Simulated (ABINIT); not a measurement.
A run of ABINIT 10.8.3 (patched build):

Contents of run.abi:

```
pp_dirpath "./"
pseudos "Te.GGA_PBE-JTH.xml, Sc.GGA_PBE-JTH.xml"

acell 4.18909964 4.1890996424 6.81963521 Angstrom
rprim
     1.0000000000     0.0000000000     0.0000000000
    -0.4999999997     0.8660254040     0.0000000000
     0.0000000000     0.0000000000     1.0000000000
ntypat 2
znucl 52 21
natom 4
typat 1 1 2 2
xred
     0.6666666700     0.3333333300     0.7500000000
     0.3333333300     0.6666666700     0.2500000000
     0.0000000000     0.0000000000     0.5000000000
     0.0000000000     0.0000000000     0.0000000000
chkprim 0
chksymtnons 0
tolsym 1.0e-6

ecut 15.0
pawecutdg 30.0
pawxcdev 0

kptopt 4
ngkpt 6 6 3
nshiftk 1
shiftk 0.0 0.0 0.0

ixc 11

nband 42
occopt 3
tsmear 0.05 eV

nspinor 2
nspden 1
pawspnorb 1

nstep 100
tolvrs 1.0e-9

iomode 3
prtwf 0
prtden 0
prteig 0
prtebands 0
enunit 1
prtvol 2
```

Potentials or basis: JTH PAW PBE v2.0.

Command:

```sh
$ abinit run.abi > log 2>&1
```

Hardware: 1 thread of Arm Neoverse V2, on a shared host.

Q: How long does it take, and how much memory?

A: Wall time 100 s on 1 thread of Arm Neoverse V2, with other jobs on the host, peak memory 0.16 GiB. Counts: scf iterations 12, mpi ranks 1, k points 15, bands 42, plane waves 1965.
